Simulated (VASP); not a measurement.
## PBE against LDA over 8 crystals

Computed electronic dielectric constant at each level. The value is the mean of the clamped-ion tensor's diagonal. Brackets give the space group and the cell's volume in Å³ per atom. Not every cell is the stable form of its formula. Spin polarisation and spin-orbit coupling are off unless named.

- PBE: VASP (PAW files made for PBE); cutoff 520 eV; k meshes of 196 to 2197 points
- LDA: VASP (PAW files made for LDA); cutoff 520 eV; k meshes of 196 to 2197 points

| crystal | PBE | LDA |
| --- | --- | --- |
| SnO2 (P4_2/mnm, 6 atoms; 11.92) | 4.367 | 4.447 |
| BN (F-43m; 5.96) | 4.615 | 4.599 |
| C (Fd-3m; 5.67) | 5.849 | 5.805 |
| ZnS (P6_3mc, 4 atoms; 19.60) | 5.883 | 6.152 |
| CdS (P6_3mc, 4 atoms; 25.12) | 6.418 | 7.445 |
| SiC (F-43m; 10.35) | 6.999 | 7.022 |
| SnO (P4/nmm, 4 atoms; 17.77) | 7.717 | 7.696 |
| PtS2 (P-3m1, 3 atoms; 18.26) | 15.286 | 16.561 |

LDA scatters about PBE (5 above, 3 below), with a median shift of +1.1 % (-0.8 % for C to +16.0 % for CdS). The figures use the values as printed. Crystals with small gaps need finer meshes and spin-orbit coupling for this value. Values hold for the database cell as given, which isn't always the measured one. LDA stands for any of its common fits to the electron gas. Columns can differ in potentials, task and smearing within a row, which adds scatter of its own.

The electronic response grows as the occupied states become easier to polarise into the empty ones. Replacing half the carbon of diamond with silicon, or the zinc of wurtzite ZnS with cadmium, weakens the bonding and lowers the average excitation energy. The band edge alone is a poor guide: SnO2 has a much smaller gap than BN or diamond yet the lowest value here, because its Sn s conduction-band minimum is dispersive and carries few states. In SnO, the filled Sn 5s states mixed with O 2p probably add lower-energy transitions. PtS2 stands apart, which fits covalent Pt–S bonding and low-lying empty Pt d states, though the averaged value hides the anisotropy expected of a layered crystal.

The two functionals nearly agree for BN, diamond, SiC and SnO, while the three sulfides shift most. The rise from 6.418 to 7.445 in CdS is large enough to reverse its order with SiC, and is probably not a pure exchange-correlation effect, since isostructural ZnS moves far less.

Timing: 16 timed runs behind this (inputs of 2 to 6 atoms) needed 50 s to 20 min of wall time each (median 6.2 min), on 1 to 4 MPI ranks of various Intel Xeon processors. Launch command of the longest: `mpirun -np 1 vasp_std > vasp.out`. The hosts were shared with other jobs, which can slow a run.
